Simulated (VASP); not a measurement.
Set up this calculation in VASP 6.6.1, as the native input.

```yaml
Task: single point
Functional: PBEsol
Potentials_or_basis: VASP PAW PBE potentials, release 64 (Ca_sv, Ga_d, Si)
Cutoff: 520 eV
k_mesh: 12 × 12 × 10
Occupations: gaussian, width 0.1 eV
Spin: no spin polarisation
Dipole_correction: no
Further_INCAR_settings: ALGO = Fast; EDIFF = 1e-06; NBANDS = 20
```

The structure of CaGaSi lies in POSCAR:

```
CaGaSi
1.0
    4.0917258592      0.0000000000      0.0000000000
   -2.0458629297      3.5435385394      0.0000000000
    0.0000000000      0.0000000000      4.5671284418
Ca Ga Si
1 1 1
Direct
    0.0000000000      0.0000000000      0.0000000000
    0.3333333300      0.6666666700      0.5000000000
    0.6666666700      0.3333333300      0.5000000000
```

The cell comes from a database or a generator and needn't be the stable form of this composition.

The cell isn't the ideal one: Sr replaced by Ca, lengths x 0.973, strained and moved within the space group.

One way to write it, as run:

INCAR

```
ALGO = Fast ; EDIFF = 1E-6
ENCUT = 520 ; GGA = PS
ISIF = 2 ; ISMEAR = 0
LASPH = T ; LCHARG = F
LREAL = F ; LWAVE = F
NBANDS = 20 ; NELM = 100
PREC = Accurate ; SIGMA = 0.1
```

KPOINTS

```
k-points
0
Gamma
  12 12 10
```

Potentials or basis: VASP PAW PBE potentials, release 64 (Ca_sv, Ga_d, Si).

Command:

```sh
$ cat potpaw_PBE.64/Ca_sv/POTCAR potpaw_PBE.64/Ga_d/POTCAR potpaw_PBE.64/Si/POTCAR > POTCAR
$ mpirun -np 1 vasp_std > vasp.out
```

Results of the run:

| Property | Result |
| --- | --- |
| Pressure | -1.8 GPa |
| Band gap on the k mesh | none (metal or under the smearing width) |

Caveat: the PAW data sets were made with another functional, which shifts forces and pressure a little.

Run time: 3.3 min on 1 thread of Intel(R) Xeon(R) Platinum 8488C (Sapphire Rapids), with other jobs on the host, peak memory 0.3 GiB.
